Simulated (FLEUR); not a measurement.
CuPd: single point with PBEsol

Crystal: CuPd.

```
Pd Cu
1.0
     1.54221   -2.23299    0.00000
     1.54221    2.23299    0.00000
     0.00000    0.00000    4.25667
Pd Cu
1 1
Direct
  0.50000 0.50000 0.50000
  0.00000 0.00000 0.00000
```

The cell comes from a database or a generator and needn't be the stable form of this composition.

```json
{
  "Program": "FLEUR MaX-R8.1 (later development tree)",
  "Task": "single point",
  "Functional": "PBEsol",
  "Potentials or basis": "all-electron",
  "Basis": "FLAPW",
  "Kmax": "5.13 1/bohr",
  "k mesh": "11 × 11 × 7",
  "Occupations": "fermi-dirac, width 0.05 eV",
  "Spin": "no spin polarisation",
  "Gmax": "15.9 1/bohr",
  "Muffin-tin radii": "Pd 2.15, Cu 1.91 bohr",
  "lmax": "Pd 10, Cu 8",
  "lnonsphr": "Pd 10, Cu 8",
  "Local orbitals a species": "Pd 5, Cu 5",
  "Max iterations": "60",
  "Mixing factor": "0.05",
  "Mixer": "Anderson",
  "Mixer history": "15",
  "Density convergence": "1e-05 me/bohr^3"
}
```

```json
{
 "Band gap on the k mesh": "none (metal or under the smearing width)",
 "Valence electrons inside the program's atomic spheres": "Pd 15.77; Cu 17.08 (radii Pd 2.15, Cu 1.91 bohr)"
}
```

Levels at points of the mesh, in eV from the Fermi level:
```tsv
k point	band 17	band 18	band 19	band 20	band 21	band 22
(0.00, 0.00, 0.00)	-0.90	-0.62	0.01	1.13	6.41	15.17
```

Core levels (eV from the Fermi level):
```tsv
atom	levels
1 Pd	1s1/2 -24137.8, 2s1/2 -3522.6, 2p1/2 -3267.9, 2p3/2 -3108.6, 3s1/2 -633.8, 3p1/2 -533.3, 3p3/2 -505.5, 3d3/2 -327.4, 3d5/2 -321.9
2 Cu	1s1/2 -8837.9, 2s1/2 -1058.4, 2p1/2 -927.1, 2p3/2 -906.6
```

Run time: 4.1 min on 1 thread of Intel(R) Xeon(R) Platinum 8488C (Sapphire Rapids), with other jobs on the host, peak memory 0.09 GiB.
